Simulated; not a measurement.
The system is Ga2CoS4.

```
CELL_PARAMETERS angstrom
-2.64599 2.64599 5.25685
2.64599 -2.64599 5.25685
2.64599 2.64599 -5.25685
ATOMIC_POSITIONS crystal
Ga 0.25000 0.75000 0.50000
Ga 0.50000 0.50000 0.00000
Co 0.00000 0.00000 0.00000
S 0.63281 0.12513 0.01147
S 0.37866 0.36719 0.49232
S 0.87487 0.88634 0.50768
S 0.11366 0.62134 0.98853
```

The cell comes from a database or a generator and needn't be the stable form of this composition.

* Program: an electronic-structure code
* Task: relaxation of cell and atoms
* Functional: BLYP
* Potentials or basis: built-in PAW
* Cutoff: 420 eV (not typed: the program's choice for these potentials)
* k mesh: 5 × 5 × 5
* Occupations: fermi-dirac, width 0.05 eV
* Spin: collinear spin, ferromagnetic start
* Starting moments: [0.0, 0.0, 2.0, 0.0, 0.0, 0.0, 0.0] μB

At the start: volume 21.03 Å³/atom.

**Question.** Where does the relaxation end?

**Answer.** It ends after 5 steps and the volume is 22.53 Å³/atom (+7.1 %); space group I-4 (No. 82, to 0.05 Å); moment 3.00 μB per cell.

The path:
| step | energy change (eV) | largest force (eV/Å) | volume (Å³) |
| --- | --- | --- | --- |
| 1 | 0.0000 | 0.1586 | 147.22 |
| 2 | -0.0927 | 0.1701 | 156.01 |
| 3 | -0.1049 | 0.0464 | 157.49 |
| 4 | -0.1057 | 0.0069 | 157.74 |
| 5 | -0.1085 | 0.0073 | 157.74 |

Final structure:
```
CELL_PARAMETERS angstrom
-2.71046 2.71046 5.36782
2.71046 -2.71046 5.36782
2.71046 2.71046 -5.36782
ATOMIC_POSITIONS crystal
Ga 0.25000 0.75000 0.50000
Ga 0.50000 0.50000 0.00000
Co 0.00000 0.00000 0.00000
S 0.62872 0.12292 0.00204
S 0.37332 0.37128 0.49420
S 0.87708 0.87911 0.50580
S 0.12089 0.62668 0.99796
```

Caveat: the plane-wave basis is chosen anew once the cell has moved, so the energies of steps on either side of that aren't comparable; a cell with one magnetic atom can't hold antiferromagnetic order, which such compounds often take; the PAW data sets come from PBE, with cores solved anew for the run's functional, which leaves a small shift of forces and pressure.

The BLYP cell relaxation behind this (7 atoms in its input) took 42 s of wall time on 4 threads of Arm Neoverse V2, with a peak memory of 0.65 GiB. Launch command: `dft run input.yaml --threads 4 --pin off --max-ram 11264MiB --backend cpu --events-out ev --progress --plain --runs-dir out`. The host was shared, and the program was a development build.
